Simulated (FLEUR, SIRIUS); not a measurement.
**PBEsol bulk modulus of 10 crystals in 3 set-ups**

The same calculation (PBEsol, Γ-centred k mesh with a spacing near 0.25 Å⁻¹, Fermi-Dirac smearing of 0.05 eV, no spin-orbit coupling) was run on each cell with:

- A: SIRIUS, PseudoDojo 0.4.1 PBEsol standard (scalar relativistic), cutoffs 915 to 1500 eV
- B: SIRIUS, all-electron FP-LAPW
- C: FLEUR, all-electron

Moduli come from Birch-Murnaghan fits over scaled cells with fixed shape and fractions, which off cubic symmetry can lie above the relaxed values. Not every cell is the stable form of its formula. Spin polarisation and spin-orbit coupling are off unless named.

| crystal | A (GPa) | B (GPa) | C (GPa) |
| --- | --- | --- | --- |
| NaCl (Fm-3m) | 25.83 | 26.23 | 25.81 |
| Na2S (Fm-3m) | 29.56 | 29.25 | 29.46 |
| Li2Se (Fm-3m) | 35.19 | 35.81 | 35.20 |
| SnSe (Fm-3m) | 56.33 | 56.52 | 55.98 |
| LaP (Fm-3m) | 76.88 | 76.88 | 76.86 |
| Zr (P6_3/mmc, 2 atoms) | 99.70 | 99.38 | 99.71 |
| CaO (Fm-3m) | 115.63 | 115.76 | 115.69 |
| BAs (F-43m) | 140.20 | 140.30 | 140.27 |
| Mo (Im-3m) | 283.22 | 281.97 | 282.75 |
| HfN (Fm-3m) | 286.87 | 284.41 | 283.82 |

Against the mean of the all-electron results, the mean absolute deviation is A 0.40 %. The largest single deviation is +0.97 %, for HfN in A. The figures use the values as printed. The all-electron reference has errors of its own basis, so a deviation may be partly its. Meshes of this size aren't converged for metals, which the comparison doesn't need. The functional is the same throughout, so these differences measure potentials, basis sets and numerical settings.
